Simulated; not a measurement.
# NbB₂: pressure against volume, fitted

```xyz
3
Lattice="3.1100 0.0000 0.0000 -1.5550 2.6933 0.0000 0.0000 0.0000 3.2700" Properties=species:S:1:pos:R:3 pbc="T T T"
Nb    0.0000    0.0000    0.0000
B     0.0000    1.7956    1.6350
B     1.5550    0.8978    1.6350
```

Atom numbers follow the list: Nb1, B2, B3.

The cell is COD entry 1510778, as deposited and not checked against the literature; nothing was relaxed.

Spin polarisation is left out, and whether a magnetic state lies lower isn't shown here.

These are results of DFT, PBEsol, all-electron LAPW, scalar-relativistic, not measurements.

Settings: a Γ-centred 15×15×13 k mesh, Fermi–Dirac smearing of 0.08 eV, basis error target 1 meV/atom, no spin polarisation.

The cell is scaled evenly. Fractional coordinates are held (clamped ions).

```json
{"V (Å³/atom)": "8.582", "P (GPa)": "19.70"}
{"V (Å³/atom)": "8.765", "P (GPa)": "12.02"}
{"V (Å³/atom)": "8.948", "P (GPa)": "5.08"}
{"V (Å³/atom)": "9.039", "P (GPa)": "1.87"}
{"V (Å³/atom)": "9.130", "P (GPa)": "-1.19"}
{"V (Å³/atom)": "9.221", "P (GPa)": "-4.10"}
{"V (Å³/atom)": "9.313", "P (GPa)": "-6.87"}
{"V (Å³/atom)": "9.495", "P (GPa)": "-12.01"}
```

Q: Fit a third-order Birch–Murnaghan curve to the pressures.

A: P = (3B0/2)(y^(7/2) − y^(5/2))[1 + (3/4)(B0′ − 4)(y − 1)] with y = (V0/V)^(2/3) fits within 0.01 GPa for V0 = 9.094 Å³/atom, B0 = 303.1 GPa and B0′ = 3.98.

Q: Predict the pressure at the withheld volume, 9.678 Å³/atom.

A: There y = 0.9594, so the fit gives -16.66 GPa; the run gave -16.66 GPa.

Cost: 9 timed runs behind this (inputs of 3 atoms) took 32 to 42 s of wall time each (median 39 s), on one thread of Arm Neoverse V1 or Arm Neoverse V2. Launch command: `dft run input.yaml --threads 1 --pin off --max-ram 4096MiB --backend cpu --events-out ev --progress --plain --runs-dir out`. The hosts were shared with other jobs. The program was a development build.
